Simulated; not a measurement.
**CuCl: strain and displacement**

```
Cu Cl
1.0
     3.91000    0.00000    0.00000
    -1.95500    3.38616    0.00000
     0.00000    0.00000    6.42000
Cu Cl
2 2
Cartesian
  0.0000 2.2574 0.0000
  1.9550 1.1287 3.2100
  0.0000 2.2574 2.4717
  1.9550 1.1287 5.6817
```

Atom numbers follow the list: Cu1, Cu2, Cl3, Cl4.

Conventional cell: a = 3.910 Å, b = 3.910 Å, c = 6.420 Å, α = 90.00°, β = 90.00°, γ = 120.00°. Cu (atom 1) has 4 Cl at 2.38 to 2.47 Å as nearest neighbours. Around Cl (atom 3) lie 4 Cu at 2.38 to 2.47 Å.

The cell is COD entry 9008865, as deposited and not checked against the literature; nothing was relaxed.

The calculation used DFT, PBE, all-electron LAPW, scalar-relativistic.

Settings: a Γ-centred 12×12×7 k mesh, Fermi–Dirac smearing of 0.03 eV, basis error target 1 meV/atom, no spin polarisation.

The unchanged cell is at -2.41 GPa.

Semilocal functionals give too small gaps.

x, y and z are the Cartesian axes of the cell as listed; fractional coordinates follow a strain, and an engineering shear is twice the off-diagonal strain component.

Task: One change gave: energy change +3 meV/atom; stress change (xx, yy, zz, yz, xz, xy) 0.10, 0.08, 0.05, 0.38, 0.38, 0.72 GPa, compression positive; change of the force on Cl4 (-0.117, -0.035, -0.011) eV/Å; gap on the k mesh 0.44 → 0.43 eV. Which change was it?
A. equal xy, yz and zx engineering shear strains of +1 %
B. equal xy, yz and zx engineering shear strains of -3 %
C. equal xy, yz and zx engineering shear strains of +3 %
D. equal xy, yz and zx engineering shear strains of -1 %
E. equal xy, yz and zx engineering shear strains of +2 %
F. equal xy, yz and zx engineering shear strains of -2 %

Result: B. For equal xy, yz and zx engineering shear strains of -2 %: energy change +1 meV/atom; stress change (xx, yy, zz, yz, xz, xy) 0.04, 0.03, 0.02, 0.25, 0.25, 0.47 GPa, compression positive; change of the force on Cl4 (-0.074, -0.021, -0.005) eV/Å; gap on the k mesh 0.44 → 0.43 eV. For equal xy, yz and zx engineering shear strains of +1 %: energy change under 1 meV/atom; stress change (xx, yy, zz, yz, xz, xy) 0.01, 0.01, 0.01, -0.12, -0.12, -0.23 GPa, compression positive; change of the force on Cl4 (0.032, 0.007, -0.001) eV/Å; gap on the k mesh 0.44 → 0.44 eV. For equal xy, yz and zx engineering shear strains of +3 %: energy change +3 meV/atom; stress change (xx, yy, zz, yz, xz, xy) 0.09, 0.08, 0.05, -0.35, -0.36, -0.68 GPa, compression positive; change of the force on Cl4 (0.086, 0.015, -0.011) eV/Å; gap on the k mesh 0.44 → 0.42 eV. For equal xy, yz and zx engineering shear strains of -1 %: energy change under 1 meV/atom; stress change (xx, yy, zz, yz, xz, xy) 0.01, 0.01, 0.01, 0.12, 0.12, 0.23 GPa, compression positive; change of the force on Cl4 (-0.035, -0.009, -0.001) eV/Å; gap on the k mesh 0.44 → 0.44 eV. For equal xy, yz and zx engineering shear strains of +2 %: energy change +1 meV/atom; stress change (xx, yy, zz, yz, xz, xy) 0.04, 0.03, 0.02, -0.24, -0.24, -0.46 GPa, compression positive; change of the force on Cl4 (0.060, 0.012, -0.005) eV/Å; gap on the k mesh 0.44 → 0.43 eV.

Timing: 7 timed runs behind this (inputs of 4 atoms) needed 74 s to 8.9 min of wall time each (median 7 min), on one thread of Intel Xeon 6975P-C (Granite Rapids), where recorded. Launch command of the longest: `dft run input.yaml --threads 1 --pin off --max-ram 6144MiB --backend cpu --events-out ev --progress --plain --runs-dir out`. Some hosts were shared, and the program was a development build.
